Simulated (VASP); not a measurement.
# Ti2O (P-3m1) in VASP: further runs

Runs on Ti2O. Level: PBE. Tasks: single point, relaxation of cell and atoms.

Everything below comes from runs of VASP 6.6.1. Logs are shortened: lines on timing, memory, paths and dates and some standing lists are left out, and cuts for length are marked.

### 1 The structure

Symmetry: P-3m1, No. 164, trigonal system. The conventional cell has a = 2.979 Å, b = 2.979 Å, c = 4.806 Å, α = 90.00°, β = 90.00°, γ = 120.00°. Ti (site symmetry 3m) has 3 O at 2.14 Å as nearest neighbours. O (site symmetry -3m) is surrounded by 6 Ti at 2.14 Å.

The cell comes from a database or a generator and needn't be the stable form of this composition.

### 2 Single point, PBE

Contents of INCAR:

```
ALGO = Fast
EDIFF = 1E-6
ENCUT = 520
GGA = PE
ISIF = 2
ISMEAR = 0
LASPH = T
LCHARG = F
LREAL = F
LWAVE = F
NBANDS = 22
NELM = 60
PREC = Accurate
SIGMA = 0.1
```

Contents of KPOINTS:

```
k-points
0
Gamma
  18 18 10
```

Contents of POSCAR:

```
Ti2O
1.0
    2.9786319387     -0.0000000029      0.0000000000
   -1.4893159668      2.5795709289      0.0000000000
    0.0000000000      0.0000000000      4.8057583390
Ti O
2 1
Direct
    0.3333333333      0.6666666667      0.7337794326
    0.6666666667      0.3333333333      0.2662205674
    0.0000000000      0.0000000000      0.0000000000
```

Potentials or basis: VASP PAW PBE potentials, release 64 (Ti_sv, O).

The run is started by

```sh
$ cat potpaw_PBE.64/Ti_sv/POTCAR potpaw_PBE.64/O/POTCAR > POTCAR
$ mpirun -np 1 vasp_std > vasp.out
```

OUTCAR:

```text
EDIFF = 1E-6
   ENCUT = 520
   GGA = PE
   ISIF = 2
   ISMEAR = 0
   LASPH = T
   LREAL = F
   NELM = 60
   PREC = Accurate

 ion  position               nearest neighbor table
   1  0.333  0.667  0.734-   3 2.14   3 2.14   3 2.14   2 2.83   2 2.83   2 2.83
   2  0.667  0.333  0.266-   3 2.14   3 2.14   3 2.14   1 2.83   1 2.83   1 2.83
   3  0.000  0.000  0.000-   1 2.14   2 2.14   1 2.14   2 2.14   2 2.14   1 2.14

  LATTYP: Found a hexagonal cell.
 ALAT       =     2.9786319387
 C/A-ratio  =     1.6134112700

  Lattice vectors:

 A1 = (   2.9786319387,  -0.0000000029,   0.0000000000)
 A2 = (  -1.4893159668,   2.5795709289,   0.0000000000)
 A3 = (   0.0000000000,   0.0000000000,   4.8057583390)

Analysis of symmetry for initial positions (statically):
=====================================================================
 Subroutine PRICEL returns:
 Original cell was already a primitive cell.

 Routine SETGRP: Setting up the symmetry group for a
 hexagonal supercell.

 Subroutine GETGRP returns: Found 12 space group operations
 (whereof 12 operations were pure point group operations)
 out of a pool of 24 trial point group operations.

The static configuration has the point symmetry D_3d.

Analysis of symmetry for dynamics (positions and initial velocities):
=====================================================================
 Subroutine PRICEL returns:
 Original cell was already a primitive cell.

 Routine SETGRP: Setting up the symmetry group for a
 hexagonal supercell.

 Subroutine GETGRP returns: Found 12 space group operations
 (whereof 12 operations were pure point group operations)
 out of a pool of 24 trial point group operations.

The dynamic configuration has the point symmetry D_3d.

 Subroutine INISYM returns: Found 12 space group operations
 (whereof 12 operations are pure point group operations),
 and found     1 'primitive' translations

----------------------------------------------------------------------------------------

                                     Primitive cell

  volume of cell :      36.9255

  direct lattice vectors                    reciprocal lattice vectors
     2.978631939 -0.000000003  0.000000000     0.335724595  0.193830685  0.000000000
    -1.489315967  2.579570929  0.000000000     0.000000000  0.387661370  0.000000000
     0.000000000  0.000000000  4.805758339     0.000000000  0.000000000  0.208083705

  length of vectors
[... 83 lines left out ...]
   NELM   =     60;   NELMIN=  2; NELMDL= -5     # of ELM steps
   EDIFF  = 0.1E-05   stopping-criterion for ELM
   LREAL  =      F    real-space projection
   EDIFFG = 0.1E-04   stopping-criterion for IOM
   NSW    =      0    number of steps for IOM
   IBRION =     -1    ionic relax: 0-MD 1-quasi-New 2-CG
   NFREE  =      0    steps in history (QN), initial steepest desc. (CG)
   ISIF   =      2    stress and relaxation
   ISYM   =      2    0-nonsym 1-usesym 2-fastsym
   POTIM  = 0.5000    time-step for ionic-motion
   TEBEG  =    0.0;   TEEND  =   0.0 temperature during run
   PSTRESS=    0.0 pullay stress
   NELECT =      30.0000    total number of electrons
   NUPDOWN=      -1.0000    fix difference up-down
   EMIN   =  10.00;   EMAX   =-10.00  energy-range for DOS
   EFERMI =   0.00;   METHOD = LEGACY
   ISMEAR =     0;   SIGMA  =   0.10  broadening in eV -4-tet -1-fermi 0-gaus
   EFERMI_NEDOS =   21; number of points for ismear=-14 and -15
   IALGO  =     68    algorithm
   IMIX   =      4    mixing-type and parameters
     AMIX     =   0.40;   BMIX     =  1.00
     AMIX_MAG =   1.60;   BMIX_MAG =  1.00
  volume/ion in A,a.u.               =      12.31        83.06
  Fermi-wavevector in a.u.,A,eV,Ry     =   1.527589  2.886724 31.749575  2.333528
  Thomas-Fermi vector in A             =   2.635464
   LORBIT       =      0    0 simple, 1 ext, 2 COOP (PROOUT), +10 PAW based schemes
   GGA     = PE    functional components
   LHFCALC =     F    Hartree Fock is set to
   AEXX    =    0.0000 exact exchange contribution
   IVDW    =     0    specifies the selected vdW correction
   LEPSILON=     F    determine dielectric tensor
   LRPA    =     F    only Hartree local field effects (RPA)
 non-spin polarized calculation
 RMM-DIIS sequential band-by-band and
 Gauss-broadening in eV      SIGMA  =   0.10
  energy-cutoff  :      520.00
  volume of cell :       36.93
 maximum number of plane-waves:      1026
 NGX is ok and might be reduce to    24
   NGX = 11   NGY = 11   NGZ = 17

 number of electron      30.0000003 magnetization

 Free energy of the ion-electron system (eV)
  ---------------------------------------------------
  ext. energy  EPLUGINS =         0.00000000
  ---------------------------------------------------
  free energy    TOTEN  =       -26.05995641 eV

  energy without entropy =      -26.05445925  energy(sigma->0) =      -26.05720783

 E-fermi :   9.7421     XC(G=0): -12.2090

 val. band max:        9.7306474061   @ k =   0.2222   0.1111   0.3000
 cond. band min:       9.7522428184   @ k =   0.3333   0.1667   0.4000
 fundamental gap:      0.0215954122
 Fermi energy:         9.7421256350

 k-point     1 :       0.0000    0.0000    0.0000
  band No.  band energies     occupation
      1     -47.5222      2.00000
      2     -47.4052      2.00000
      3     -24.1406      2.00000
      4     -23.5353      2.00000
      5     -23.5353      2.00000
      6     -23.4547      2.00000
[... 589 lines left out ...]
     21      12.8204      0.00000
     22      12.9750      0.00000

 [... further k-points ...]

------------------------ aborting loop because EDIFF is reached ----------------------------------------

  FORCE on cell =-STRESS in cart. coord.  units (eV):
  Direction    XX          YY          ZZ          XY          YZ          ZX
  --------------------------------------------------------------------------------------
  -------------------------------------------------------------------------------------
  Total        0.0625132      0.0625132      0.0638084      0.0000000      0.0000000      0.0000000
  in kB        2.7124129      2.7124129      2.7686105      0.0000000      0.0000000      0.0000000
  external PRESSURE =       2.7311455 kB  Pullay stress =       0.0000000 kB

 VOLUME and BASIS-vectors are now :
 -----------------------------------------------------------------------------
  energy-cutoff  :      520.00
  volume of cell :       36.93
      direct lattice vectors                 reciprocal lattice vectors
     2.978631939 -0.000000003  0.000000000     0.335724595  0.193830685  0.000000000
    -1.489315967  2.579570929  0.000000000     0.000000000  0.387661370  0.000000000
     0.000000000  0.000000000  4.805758339     0.000000000  0.000000000  0.208083705

 POSITION                                       TOTAL-FORCE (eV/Angst)
 -----------------------------------------------------------------------------------
      0.00000      1.71971      3.52637        -0.000000     -0.000000     -0.040814
      1.48932      0.85986      1.27939         0.000000      0.000000      0.040814
      0.00000      0.00000      0.00000        -0.000000      0.000000      0.000000
 -----------------------------------------------------------------------------------
    total drift:                                0.000000     -0.000000      0.000000

  FREE ENERGIE OF THE ION-ELECTRON SYSTEM (eV)
  ---------------------------------------------------
  free  energy   TOTEN  =       -26.0599564139 eV

  energy  without entropy=      -26.0544592494  energy(sigma->0) =      -26.05720783
```

Run time: 8.5 min. Hardware: 1 thread of Intel Xeon Platinum 8375C at 2.90GHz (Ice Lake), shared host; peak memory 0.34 GiB.

Results:

```yaml
Free_energy: -26.0600 eV
Pressure: 0.3 GPa
Largest_force: 0.041 eV/Å
Band_gap_on_the_k_mesh: none (metal or under the smearing width)
```

Forces on the atoms (eV/Å):
```
Ti   0.000  0.000 -0.041
Ti   0.000  0.000  0.041
O    0.000  0.000  0.000
```

Caveat: semilocal functionals often make such compounds metallic where correlation or magnetic order opens a gap, which also shifts bond lengths.

### 3 Relaxation of cell and atoms, PBE

This run uses another cell than the first one, of 12.15 Å³/atom, 0.987 times its volume.

Contents of INCAR:

```
PREC = Accurate
ENCUT = 600
EDIFF = 1E-6
ISMEAR = 0
SIGMA = 0.1
LREAL = False
LASPH = True
NELM = 60
ALGO = Fast
ISIF = 3
LWAVE = False
LCHARG = False
GGA = PE
IBRION = 2
NSW = 100
EDIFFG = -0.01
```

Contents of KPOINTS:

```
regular mesh
0
Gamma
  18 18 10
```

Contents of POSCAR:

```
Ti2O
1.0
    2.9540793900      0.0000000000      0.0000000000
   -1.4770396900      2.5583076500      0.0000000000
    0.0000000000      0.0000000000      4.8223385800
Ti O
2 1
Direct
    0.3333333400      0.6666666900      0.7300537800
    0.6666666900      0.3333333400      0.2699462500
    0.0000000000      0.0000000000      0.0000000000
```

Potentials or basis: VASP PAW PBE potentials, release 64 (Ti_sv, O).

The run is started by

```sh
$ cat potpaw_PBE.64/Ti_sv/POTCAR potpaw_PBE.64/O/POTCAR > POTCAR
$ mpirun -np 1 vasp_std > vasp.out
```

Run time: 74 min. Hardware: 1 thread of AMD EPYC, shared host; peak memory 0.36 GiB.

The run converged. Its results:

```
Free energy                            : -26.0615 eV
Relaxed volume                         : 12.31 Å³/atom
Relaxed cell                           : a = 2.977 Å, b = 2.977 Å, c = 4.812 Å, α = 90.00°, β = 90.00°, γ = 120.00°
Space group after relaxing (to 0.05 Å) : P-3m1 (No. 164)
Energy gained by relaxing              : 2.3 meV/atom
Ionic steps                            : 5
Pressure after relaxing                : 0.0 GPa
Band gap on the k mesh                 : none (metal or under the smearing width)
```

Stress tensor (GPa, compression positive):
```
 0.05  0.00  0.00
 0.00  0.05  0.00
 0.00  0.00 -0.11
```

The path:
| step | energy change (eV) | largest force (eV/Å) | pressure (GPa) | volume (Å³) |
| --- | --- | --- | --- | --- |
| 1 | 0.0000 | 0.1472 | 2.32 | 36.44 |
| 2 | -0.0027 | 0.1069 | -2.17 | 37.38 |
| 3 | -0.0049 | 0.1199 | -0.44 | 37.00 |
| 4 | -0.0065 | 0.0454 | -0.20 | 36.96 |
| 5 | -0.0069 | 0.0011 | 0.00 | 36.94 |

Final structure:
```cif
data_structure
_symmetry_space_group_name_H-M 'P 1'
_symmetry_Int_Tables_number 1
_cell_length_a 2.9773
_cell_length_b 2.9773
_cell_length_c 4.8123
_cell_angle_alpha 90.000
_cell_angle_beta 90.000
_cell_angle_gamma 120.000
_cell_volume 36.94
loop_
_atom_site_label
_atom_site_type_symbol
_atom_site_fract_x
_atom_site_fract_y
_atom_site_fract_z
_atom_site_occupancy
Ti1 Ti 0.33333 0.66667 0.73305 1
Ti2 Ti 0.66667 0.33333 0.26695 1
O1 O 0.00000 0.00000 0.00000 1
```

Levels at points of the mesh, in eV from the Fermi level:
```csv
k point,band 11,band 12,band 13,band 14,band 15,band 16,band 17,band 18,band 19
"(0.00, 0.00, 0.00)",-5.96,-5.96,-3.73,-0.15,0.19,0.53,0.53,1.06,1.06
"(0.50, 0.00, 0.00)",-6.86,-6.39,-2.55,-1.30,-0.54,1.14,1.69,2.72,2.84
"(0.00, 0.00, 0.50)",-6.03,-6.03,-1.82,-1.66,0.12,0.12,1.19,1.87,1.88
"(0.50, 0.00, 0.50)",-6.89,-6.32,-1.60,-1.26,-0.57,-0.32,0.98,2.63,2.84
```

Caveat: semilocal functionals often make such compounds metallic where correlation or magnetic order opens a gap, which also shifts bond lengths.

### 4 Single point, PBE

This run uses another cell than the first one, of 12.15 Å³/atom, 0.987 times its volume.

Contents of INCAR:

```
SYSTEM = Ti2O
  ALGO = Normal
  EDIFF = 1E-6
  ENCUT = 520
  GGA = PE
  ISIF = 2
  ISMEAR = 0
  LASPH = .TRUE.
  LCHARG = .FALSE.
  LREAL = .FALSE.
  LWAVE = .FALSE.
  NBANDS = 22
  NELM = 100
  PREC = Accurate
  SIGMA = 0.1
```

Contents of KPOINTS:

```
k-points
0
G
  6 6 4
  0 0 0
```

POSCAR is that of step 3.

Potentials or basis: VASP PAW PBE potentials, release 64 (Ti_sv, O).

The run is started by

```sh
$ cat potpaw_PBE.64/Ti_sv/POTCAR potpaw_PBE.64/O/POTCAR > POTCAR
$ mpirun -np 1 vasp_std > vasp.out
```

OUTCAR:

```text
SYSTEM = Ti2O
   EDIFF = 1E-6
   ENCUT = 520
   GGA = PE
   ISIF = 2
   ISMEAR = 0
   LASPH = .TRUE.
   LREAL = .FALSE.
   NELM = 100
   PREC = Accurate

 ion  position               nearest neighbor table
   1  0.333  0.667  0.730-   3 2.15   3 2.15   3 2.15   2 2.80   2 2.80   2 2.80
   2  0.667  0.333  0.270-   3 2.15   3 2.15   3 2.15   1 2.80   1 2.80   1 2.80
   3  0.000  0.000  0.000-   1 2.15   1 2.15   1 2.15   2 2.15   2 2.15   2 2.15

  LATTYP: Found a hexagonal cell.
 ALAT       =     2.9540793900
 C/A-ratio  =     1.6324336429

  Lattice vectors:

 A1 = (   2.9540793900,   0.0000000000,   0.0000000000)
 A2 = (  -1.4770396900,   2.5583076500,   0.0000000000)
 A3 = (   0.0000000000,   0.0000000000,   4.8223385800)

Analysis of symmetry for initial positions (statically):
=====================================================================
 Subroutine PRICEL returns:
 Original cell was already a primitive cell.

 Routine SETGRP: Setting up the symmetry group for a
 hexagonal supercell.

 Subroutine GETGRP returns: Found 12 space group operations
 (whereof 12 operations were pure point group operations)
 out of a pool of 24 trial point group operations.

The static configuration has the point symmetry D_3d.

Analysis of symmetry for dynamics (positions and initial velocities):
=====================================================================
 Subroutine PRICEL returns:
 Original cell was already a primitive cell.

 Routine SETGRP: Setting up the symmetry group for a
 hexagonal supercell.

 Subroutine GETGRP returns: Found 12 space group operations
 (whereof 12 operations were pure point group operations)
[... 115 lines left out ...]
   NUPDOWN=      -1.0000    fix difference up-down
   EMIN   =  10.00;   EMAX   =-10.00  energy-range for DOS
   EFERMI =   0.00;   METHOD = LEGACY
   ISMEAR =     0;   SIGMA  =   0.10  broadening in eV -4-tet -1-fermi 0-gaus
   EFERMI_NEDOS =   21; number of points for ismear=-14 and -15
   IALGO  =     38    algorithm
   IMIX   =      4    mixing-type and parameters
     AMIX     =   0.40;   BMIX     =  1.00
     AMIX_MAG =   1.60;   BMIX_MAG =  1.00
  volume/ion in A,a.u.               =      12.15        81.98
  Fermi-wavevector in a.u.,A,eV,Ry     =   1.534279  2.899367 32.028283  2.354012
  Thomas-Fermi vector in A             =   2.641229
   LORBIT       =      0    0 simple, 1 ext, 2 COOP (PROOUT), +10 PAW based schemes
   GGA     = PE    functional components
   LHFCALC =     F    Hartree Fock is set to
   AEXX    =    0.0000 exact exchange contribution
   IVDW    =     0    specifies the selected vdW correction
   LEPSILON=     F    determine dielectric tensor
   LRPA    =     F    only Hartree local field effects (RPA)
 non-spin polarized calculation
 Gauss-broadening in eV      SIGMA  =   0.10
  energy-cutoff  :      520.00
  volume of cell :       36.44
 maximum number of plane-waves:      1008
 NGX is ok and might be reduce to    24
   NGX = 11   NGY = 11   NGZ = 17

 number of electron      29.9999999 magnetization

 Free energy of the ion-electron system (eV)
  ---------------------------------------------------
  ext. energy  EPLUGINS =         0.00000000
  ---------------------------------------------------
  free energy    TOTEN  =       -26.04007554 eV

  energy without entropy =      -26.03117655  energy(sigma->0) =      -26.03562605

 E-fermi :   9.9819     XC(G=0): -12.2772

 val. band max:        9.9642017347   @ k =   0.1667   0.0000   0.2500
 cond. band min:      10.0421755882   @ k =   0.0000   0.0000   0.5000
 fundamental gap:      0.0779738535
 Fermi energy:         9.9818990968

 k-point     1 :       0.0000    0.0000    0.0000
  band No.  band energies     occupation
      1     -47.3462      2.00000
      2     -47.2219      2.00000
      3     -23.9864      2.00000
      4     -23.3350      2.00000
      5     -23.3350      2.00000
      6     -23.2703      2.00000
[... 589 lines left out ...]
     21      12.9336      0.00000
     22      13.2463      0.00000

------------------------ aborting loop because EDIFF is reached ----------------------------------------

  FORCE on cell =-STRESS in cart. coord.  units (eV):
  Direction    XX          YY          ZZ          XY          YZ          ZX
  --------------------------------------------------------------------------------------
  -------------------------------------------------------------------------------------
  Total        0.7307135      0.7307134      0.2206377      0.0000000      0.0000000      0.0000000
  in kB       32.1236639     32.1236602      9.6996860      0.0000001      0.0000000      0.0000000
  external PRESSURE =      24.6490034 kB  Pullay stress =       0.0000000 kB

 VOLUME and BASIS-vectors are now :
 -----------------------------------------------------------------------------
  energy-cutoff  :      520.00
  volume of cell :       36.44
      direct lattice vectors                 reciprocal lattice vectors
     2.954079390  0.000000000  0.000000000     0.338514937  0.195441701  0.000000000
    -1.477039690  2.558307650  0.000000000     0.000000000  0.390883403  0.000000000
     0.000000000  0.000000000  4.822338580     0.000000000  0.000000000  0.207368268

 POSITION                                       TOTAL-FORCE (eV/Angst)
 -----------------------------------------------------------------------------------
     -0.00000      1.70554      3.52057         0.000000     -0.000000      0.181199
      1.47704      0.85277      1.30177        -0.000000      0.000000     -0.181199
      0.00000      0.00000      0.00000        -0.000000     -0.000000      0.000000
 -----------------------------------------------------------------------------------
    total drift:                               -0.000079     -0.000137     -0.000253

  FREE ENERGIE OF THE ION-ELECTRON SYSTEM (eV)
  ---------------------------------------------------
  free  energy   TOTEN  =       -26.0400755398 eV

  energy  without entropy=      -26.0311765522  energy(sigma->0) =      -26.03562605
```

stdout:

```text
POSCAR found type information on POSCAR TiO
 POSCAR found :  2 types and       3 ions
 scaLAPACK will be used
 LDA part: xc-table for (Slater+PW92), standard interpolation
 POSCAR, INCAR and KPOINTS ok, starting setup
 FFT: planning ... GRIDC
 FFT: planning ... GRID_SOFT
 FFT: planning ... GRID
 WAVECAR not read
 entering main loop
```

Wall time 44 s (1 thread of AMD EPYC, shared host); peak memory 0.12 GiB.

What came out:

* Free energy: -26.0401 eV
* Pressure: 2.5 GPa
* Largest force: 0.181 eV/Å
* Band gap on the k mesh: none (metal or under the smearing width)

Forces in eV/Å, atoms in the order of the input:
```
Ti   0.000  0.000  0.181
Ti   0.000  0.000 -0.181
O    0.000  0.000  0.000
```

Stress tensor (GPa, compression positive):
```
3.21 0.00 0.00
0.00 3.21 0.00
0.00 0.00 0.97
```

Caveat: the k mesh is coarse (spacing up to 0.41 Å⁻¹), so the values aren't converged; semilocal functionals often make such compounds metallic where correlation or magnetic order opens a gap, which also shifts bond lengths.

### 5 Summary

| task | cell | k mesh | cutoff (eV) | mesh quality | gap on the mesh (eV) | pressure (GPa) | largest force (eV/Å) |
| --- | --- | --- | --- | --- | --- | --- | --- |
| single point | P-3m1, 12.31 Å³/atom | 18 × 18 × 10 | 520 | not flagged | none | 0.3 | 0.04 |
| relaxation of cell and atoms | relaxed | 18 × 18 × 10 | 600 | not flagged | none | 0.0 | - |
| single point | P-3m1, 12.15 Å³/atom | 6 × 6 × 4 | 520 | coarse | none | 2.5 | 0.18 |

Alike in all rows: level PBE; potentials or basis VASP PAW PBE potentials, release 64 (Ti_sv, O); no spin polarisation; smearing gaussian 0.1 eV.

Caveats: some runs use coarse meshes; semilocal functionals often make such compounds metallic where correlation or magnetic order opens a gap, which also shifts bond lengths.

Total energies depend on the potentials used, so only differences within one code and one set of settings carry meaning.
